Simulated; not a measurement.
## BaGaSi: strain energy, fitted

BaGaSi, P-6m2, a = 4.212 Å, c = 5.043 Å. The structure is a Materials Project entry; whether it is the stable form wasn't checked. The program: PBEsol, PAW, 420 eV, Γ-centred 12×12×8 mesh on 3 atoms, Gaussian smearing 0.10 eV; no spin polarisation. Series: strain along c alone, the other axes held, atoms fixed by symmetry; x is the strain in per cent. y is the free energy over the unstrained cell, V0 = 25.828 Å³/atom.

| x (%) | y (meV/atom) |
| --- | --- |
| -6.0 | 27.81 |
| -4.0 | 12.09 |
| -2.0 | ? |
| 0.0 | 0.00 |
| 2.0 | 2.71 |
| 4.0 | 10.57 |
| 6.0 | 22.95 |

Fit y = c2 x² + c3 x³ to the other rows, turn c2 into a modulus, and predict the missing energy.

Least squares on the rows shown. y = 0.70549 x² − 0.011302 x³. In eV per unit strain² c2 is 7.055; this is C33 with relaxed ions (E = ½ C33 V0 ε²): 2 × 7.055 × 160.2 / (25.828) = 88 GPa. The unstrained cell keeps some stress along the strain, worth a slope of -0.02 meV/atom per %, which the form leaves out. At x = -2.0 the fit asked for gives 2.91 meV/atom. The run gave 2.97 meV/atom, so the fit is 0.06 meV/atom too low, within twice the rms miss on the fitted rows (0.04 meV/atom).

Timing: 7 of the runs behind this (PBEsol single point; inputs of 3 atoms) took 14 to 16 s of wall time each (median 15 s), on one thread (processor not recorded). The program was a development build.
